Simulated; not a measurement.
**Property card for SbPt**

All numbers below come from an electronic-structure code, DFT PBE, scalar-relativistic, plane waves, PAW.

Settings: cutoff 420 eV, Γ-centred mesh 12×12×8 on the computed 4-atom cell, Gaussian smearing of 0.10 eV; no spin polarisation.

The structure is relaxed at this level of theory with its symmetry kept. Whether it is the stable form of this composition wasn't checked.

```yaml
crystal:
  lattice:
    - [4.22750, 0.00000, 0.00000]
    - [-2.11375, 3.66112, 0.00000]
    - [0.00000, 0.00000, 5.54731]
  atoms:
    - { symbol: Sb, position: [0.33333, 0.66667, 0.25000] }
    - { symbol: Sb, position: [0.66667, 0.33333, 0.75000] }
    - { symbol: Pt, position: [0.00000, 0.00000, 0.00000] }
    - { symbol: Pt, position: [0.00000, 0.00000, 0.50000] }
```

| Item | Value |
| --- | --- |
| Space group | P6_3/mmc (No. 194) |
| Volume per atom | 21.46 Å³ |
| Formation energy from the elements' standard states (uncorrected) | -0.401 eV/atom |
| Kohn–Sham band gap | none (metal) |
| Density of states at the Fermi level | 1.97 states/eV per cell |
| Löwdin character within 0.5 eV of the Fermi level | Sb 5p 46 %, Pt 5d 38 %, Sb 5s 9 %, unprojected 4 % |
| Bader charges (e) | Sb (2 in the cell) 0.69, Pt (2 in the cell) -0.69 |

Spin-orbit coupling is left out, which matters for the bands of heavy elements.

Cost: 1 run of about 1.1 core-minutes, on Intel Xeon Platinum 8488C (Sapphire Rapids) (shared hosts).